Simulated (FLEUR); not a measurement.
# In2Te3 (Imm2) in FLEUR: band structure with PBEsol

Aim: the band structure of In2Te3 with PBEsol.

Everything below comes from runs of FLEUR MaX-R8.1 (later development tree). Logs are shortened: lines on timing, memory, paths and dates and some standing lists are left out, and cuts for length are marked.

## 1. Starting point

Symmetry: Imm2, No. 44, orthorhombic system. The conventional cell has a = 4.474 Å, b = 13.414 Å, c = 6.449 Å, α = 90.00°, β = 90.00°, γ = 90.00°. Te (site symmetry m) is surrounded by 3 In at 2.86 to 2.89 Å. Te (site symmetry mm2) is surrounded by 2 In at 2.76 Å. In (site symmetry m) is surrounded by 4 Te at 2.76 to 2.89 Å.

The cell is a database's computed one.

## 2. Band structure, PBEsol

Input file inp.xml:

```xml
<?xml version="1.0" encoding="UTF-8" standalone="no"?>
<fleurInput fleurInputVersion="0.39">
   <comment>
      In2Te3                                                                                              
   </comment>
   <calculationSetup>
      <cutoffs Kmax="4.1" Gmax="12.7" GmaxXC="12.7" numbands="0"/>
      <scfLoop itmax="60" minDistance="0.00001" maxIterBroyd="15" imix="Anderson" alpha="0.05" precondParam="0.0" spinf="2.0" sdNocoIR="T"/>
      <coreElectrons ctail="T" frcor="F" kcrel="0" coretail_lmax="0"/>
      <xcFunctional name="PBEs" relativisticCorrections="F"/>
      <magnetism jspins="1"/>
      <soc l_soc="F" theta="0.0" phi="0.0" spav="F"/>
      <expertModes spex="0" secvar="F"/>
      <geometryOptimization l_f="F" forcealpha="1.0" forcemix="BFGS" epsdisp="0.00001" epsforce="0.00001"/>
      <ldaU l_linMix="F" mixParam="0.05" spinf="1.0"/>
   </calculationSetup>
   <cell>
      <bzIntegration valenceElectrons="108.0" mode="hist" fermiSmearingEnergy="0.00183747">
         <kPointListSelection listName="default-1"/>
         <!-- k-points included here -->
         <xi:include xmlns:xi="http://www.w3.org/2001/XInclude" href="kpts.xml"> </xi:include>
      </bzIntegration>
      <!-- symmetry operations included here -->
      <xi:include xmlns:xi="http://www.w3.org/2001/XInclude" href="sym.xml"> </xi:include>
[... 40 lines left out ...]
         <lo type="SCLO" l="3" n="4" eDeriv="2"/>
      </species>
   </atomSpecies>
   <atomGroups>
      <atomGroup species="Tellurium (Te)">
         <relPos label="                   1">.3709840000 .0234335000 .3475505000</relPos>
         <relPos label="                   3">-.3241170000 .0234335000 -.3475505000</relPos>
         <force calculate="T" relaxXYZ="TTT"/>
      </atomGroup>
      <atomGroup species="Tellurium (Te)">
         <relPos label="                   2">-.0268165000 -.0268165000 .0000000000</relPos>
         <force calculate="T" relaxXYZ="TTT"/>
      </atomGroup>
      <atomGroup species="Indium (In)">
         <relPos label="                   4">.0787470000 .2400540000 -.1613070000</relPos>
         <relPos label="                   5">.4013610000 .2400540000 .1613070000</relPos>
         <force calculate="T" relaxXYZ="TTT"/>
      </atomGroup>
   </atomGroups>
   <output dos="F" band="F" slice="F">
      <checks vchk="F" cdinf="F"/>
      <bandDOS minEnergy="-.5*Htr" maxEnergy="0.5*Htr" sigma="0.015" storeEVData="T"/>
      <vacuumDOS vacdos="F" integ="F" star="F" nstars="0" locx1="0.0" locy1="0.0" locx2="0.0" locy2="0.0" nstm="0" tworkf="0.0"/>
      <unfoldingBand unfoldBand="F" supercellX="1" supercellY="1" supercellZ="1"/>
      <plotting iplot="0" polar="F">
         <plot TwoD="T" vec1="  1.0  0.0  0.0" vec2="  0.0  1.0  0.0" vec3="  0.0  0.0  1.0" zero="  0.0  0.0  0.0" file="plot"/>
      </plotting>
      <chargeDensitySlicing numkpt="0" minEigenval="0.0" maxEigenval="0.0" nnne="0" pallst="F"/>
      <specialOutput eonly="F"/>
      <moessbauerParams electricFieldGradient="T" isomerShift="T" coreHyperfine="T" valenceHyperfine="T"/>
      <magneticCircularDichroism mcd="F" energyLo="-10.0" energyUp="0.0"/>
   </output>
  <!-- We include the file relax.xml here to enable relaxations (see documentation) -->
  <xi:include xmlns:xi="http://www.w3.org/2001/XInclude" href="relax.xml"> <xi:fallback/> </xi:include>
</fleurInput>
```

Input file crystal.txt:

```
In2Te3
&input cartesian=F /
-2.2370915000  6.7067840950  3.2243583125
2.2370915000  -6.7067840950  3.2243583125
2.2370915000  6.7067840950  -3.2243583125
1.8897261246
1.0 1.0 1.0

5
52 0.3709840000  0.0234335000  0.3475505000
52 0.9731835000  0.9731835000  0.0000000000
52 0.6758830000  0.0234335000  0.6524495000
49 0.0787470000  0.2400540000  0.8386930000
49 0.4013610000  0.2400540000  0.1613070000

&kpt div1=7 div2=7 div3=7 gamma=T /
```

Input file inp.xml (bands):

```
<?xml version="1.0" encoding="UTF-8" standalone="no"?>
<fleurInput fleurInputVersion="0.39">
   <comment>
      In2Te3                                                                                              
   </comment>
   <calculationSetup>
      <cutoffs Kmax="4.1" Gmax="12.7" GmaxXC="12.7" numbands="0"/>
      <scfLoop itmax="60" minDistance="0.00001" maxIterBroyd="15" imix="Anderson" alpha="0.05" precondParam="0.0" spinf="2.0" sdNocoIR="T"/>
      <coreElectrons ctail="T" frcor="F" kcrel="0" coretail_lmax="0"/>
      <xcFunctional name="PBEs" relativisticCorrections="F"/>
      <magnetism jspins="1"/>
      <soc l_soc="F" theta="0.0" phi="0.0" spav="F"/>
      <expertModes spex="0" secvar="F"/>
      <geometryOptimization l_f="F" forcealpha="1.0" forcemix="BFGS" epsdisp="0.00001" epsforce="0.00001"/>
      <ldaU l_linMix="F" mixParam="0.05" spinf="1.0"/>
   </calculationSetup>
   <cell>
      <bzIntegration valenceElectrons="108.0" mode="hist" fermiSmearingEnergy="0.00183747">
         <kPointListSelection listName="path-1"/>
         <!-- k-points included here -->
         <xi:include xmlns:xi="http://www.w3.org/2001/XInclude" href="kpts.xml"> </xi:include>
      </bzIntegration>
      <!-- symmetry operations included here -->
      <xi:include xmlns:xi="http://www.w3.org/2001/XInclude" href="sym.xml"> </xi:include>
[... 41 lines left out ...]
      </species>
   </atomSpecies>
   <atomGroups>
      <atomGroup species="Tellurium (Te)">
         <relPos label="                   1">.3709840000 .0234335000 .3475505000</relPos>
         <relPos label="                   3">-.3241170000 .0234335000 -.3475505000</relPos>
         <force calculate="T" relaxXYZ="TTT"/>
      </atomGroup>
      <atomGroup species="Tellurium (Te)">
         <relPos label="                   2">-.0268165000 -.0268165000 .0000000000</relPos>
         <force calculate="T" relaxXYZ="TTT"/>
      </atomGroup>
      <atomGroup species="Indium (In)">
         <relPos label="                   4">.0787470000 .2400540000 -.1613070000</relPos>
         <relPos label="                   5">.4013610000 .2400540000 .1613070000</relPos>
         <force calculate="T" relaxXYZ="TTT"/>
      </atomGroup>
   </atomGroups>
   <output dos="F" band="T" slice="F">
      <checks vchk="F" cdinf="F"/>
      <bandDOS minEnergy="-.5*Htr" maxEnergy="0.5*Htr" sigma="0.015" storeEVData="T"/>
      <vacuumDOS vacdos="F" integ="F" star="F" nstars="0" locx1="0.0" locy1="0.0" locx2="0.0" locy2="0.0" nstm="0" tworkf="0.0"/>
      <unfoldingBand unfoldBand="F" supercellX="1" supercellY="1" supercellZ="1"/>
      <plotting iplot="0" polar="F">
         <plot TwoD="T" vec1="  1.0  0.0  0.0" vec2="  0.0  1.0  0.0" vec3="  0.0  0.0  1.0" zero="  0.0  0.0  0.0" file="plot"/>
      </plotting>
      <chargeDensitySlicing numkpt="0" minEigenval="0.0" maxEigenval="0.0" nnne="0" pallst="F"/>
      <specialOutput eonly="F"/>
      <moessbauerParams electricFieldGradient="T" isomerShift="T" coreHyperfine="T" valenceHyperfine="T"/>
      <magneticCircularDichroism mcd="F" energyLo="-10.0" energyUp="0.0"/>
   </output>
  <!-- We include the file relax.xml here to enable relaxations (see documentation) -->
  <xi:include xmlns:xi="http://www.w3.org/2001/XInclude" href="relax.xml"> <xi:fallback/> </xi:include>
</fleurInput>
```

Potentials or basis: all-electron, FLAPW.

The run is started by

```bash
$ inpgen -f crystal.txt -profile fastHighL
$ # inp.xml edited to the form shown
$ mpirun -n 4 fleur_MPI -pe_per_kpt 1
$ mpirun -n 4 fleur_MPI -pe_per_kpt 1   # second run, on inp.xml (bands)
```

Log:

```text
Welcome to FLEUR        (www.flapw.de)
      MaX-Release 8.1          (www.max-centre.eu)

 ========== k-point set info ==========
 Selected k-point list: default-1
 k-point list type: mesh
 7 x 7 x 7
 Number of k points: 64

 ------------Calculation Setup---------------------------
 Number of MPI-tasks      :            4
 Number of PE/node        :            4
 Number of OMP-threads    :            1
 Using exactly            1  PE per kpt
 k-points in parallel     :            4
 Using exactly            1  PE per kpt
 Using exactly            1  PE per kpt
 Using exactly            1  PE per kpt
 pe's per k-point         :            1
 No of k-point loops      :           16
 Eigenvalue solver        :       lapack
 Number of basis functions:         1757
 Approximate size of matrices (H+S) per k-point:         0.092 GB
 --------------------------------------------------------
 Iteration:     1   Distance:       5.04237667 me/bohr^3
 Iteration:     2   Distance:       4.69683991 me/bohr^3
 Iteration:     3   Distance:       2.51424434 me/bohr^3
 Iteration:     4   Distance:       1.11368813 me/bohr^3
 Iteration:     5   Distance:       0.77321441 me/bohr^3
 Iteration:     6   Distance:       0.27334793 me/bohr^3
 Iteration:     7   Distance:       0.14152067 me/bohr^3
 Iteration:     8   Distance:       0.05769362 me/bohr^3
 Iteration:     9   Distance:       0.02054799 me/bohr^3
 Iteration:    10   Distance:       0.01575473 me/bohr^3
 Iteration:    11   Distance:       0.00363893 me/bohr^3
 Iteration:    12   Distance:       0.00099300 me/bohr^3
 Iteration:    13   Distance:       0.00084168 me/bohr^3
 Iteration:    14   Distance:       0.00034318 me/bohr^3
 Iteration:    15   Distance:       0.00010086 me/bohr^3
 Iteration:    16   Distance:       0.00009236 me/bohr^3
 Iteration:    17   Distance:       0.00004514 me/bohr^3
 Iteration:    18   Distance:       0.00001566 me/bohr^3
 Iteration:    19   Distance:       0.00000632 me/bohr^3

 ********************************************************************
 Run finished successfully
 Stop message:
   all done
 ********************************************************************
```

Run time: 24 min. Hardware: 4 MPI ranks of Arm Neoverse V2, shared host.

What came out:

```yaml
Free_energy: -874658.4968 eV
Band_gap_along_the_path: none (metal or under the smearing width)
Valence_electrons_inside_the_program's_atomic_spheres: Te 19.40; In 18.92 (radii Te 2.42, In 2.42 bohr)
```

Levels at the corners of the path, in eV from the Fermi level:
```
point  band 52  band 53  band 54  band 55  band 56  band 57
    Γ    -0.87    -0.87    -0.18    -0.06     1.52     2.63
    X    -2.35    -1.65    -1.62     0.73     1.16     1.82
    L    -1.91    -1.52    -1.19     0.76     1.65     2.83
    T    -1.78    -1.45    -0.96     0.45     1.76     2.95
    W    -2.30    -1.57    -0.99     0.99     1.52     3.13
    R    -2.33    -1.90    -1.69     0.70     1.47     1.75
   X1    -2.35    -1.65    -1.62     0.73     1.16     1.82
    Z    -1.88    -1.52    -0.11     0.67     1.09     1.39
    Γ    -0.87    -0.87    -0.18    -0.06     1.52     2.63
    Y    -1.59    -1.53    -0.35     0.28     0.77     1.87
    S    -1.90    -1.62    -0.43     0.32     1.33     2.46
    W    -2.30    -1.57    -0.99     0.99     1.52     3.13
   L1    -1.91    -1.52    -1.19     0.76     1.65     2.83
    Y    -1.59    -1.53    -0.35     0.28     0.77     1.87
   Y1    -1.59    -1.53    -0.35     0.28     0.77     1.87
    Z    -1.88    -1.52    -0.11     0.67     1.09     1.39
```

Core levels (eV from the Fermi level):
| atom | levels |
| --- | --- |
| 1 Te | 1s1/2 -31587.0, 2s1/2 -4838.9, 2p1/2 -4534.0, 2p3/2 -4259.7, 3s1/2 -959.1, 3p1/2 -833.7, 3p3/2 -782.6, 4s1/2 -159.4, 3d3/2 -561.3, 3d5/2 -550.6 |
| 2 Te | 1s1/2 -31586.4, 2s1/2 -4838.2, 2p1/2 -4533.3, 2p3/2 -4259.0, 3s1/2 -958.5, 3p1/2 -833.1, 3p3/2 -782.0, 4s1/2 -158.7, 3d3/2 -560.6, 3d5/2 -549.9 |
| 3 Te | 1s1/2 -31587.0, 2s1/2 -4838.9, 2p1/2 -4534.0, 2p3/2 -4259.7, 3s1/2 -959.1, 3p1/2 -833.7, 3p3/2 -782.6, 4s1/2 -159.4, 3d3/2 -561.3, 3d5/2 -550.6 |
| 4 In | 1s1/2 -27718.7, 2s1/2 -4146.3, 2p1/2 -3867.0, 2p3/2 -3656.3, 3s1/2 -783.6, 3p1/2 -670.9, 3p3/2 -632.8, 3d3/2 -433.3, 3d5/2 -425.5 |
| 5 In | 1s1/2 -27718.7, 2s1/2 -4146.3, 2p1/2 -3867.0, 2p3/2 -3656.3, 3s1/2 -783.6, 3p1/2 -670.9, 3p3/2 -632.8, 3d3/2 -433.3, 3d5/2 -425.5 |

Caveat: spin-orbit coupling is left out, which moves the levels of the heavy elements.
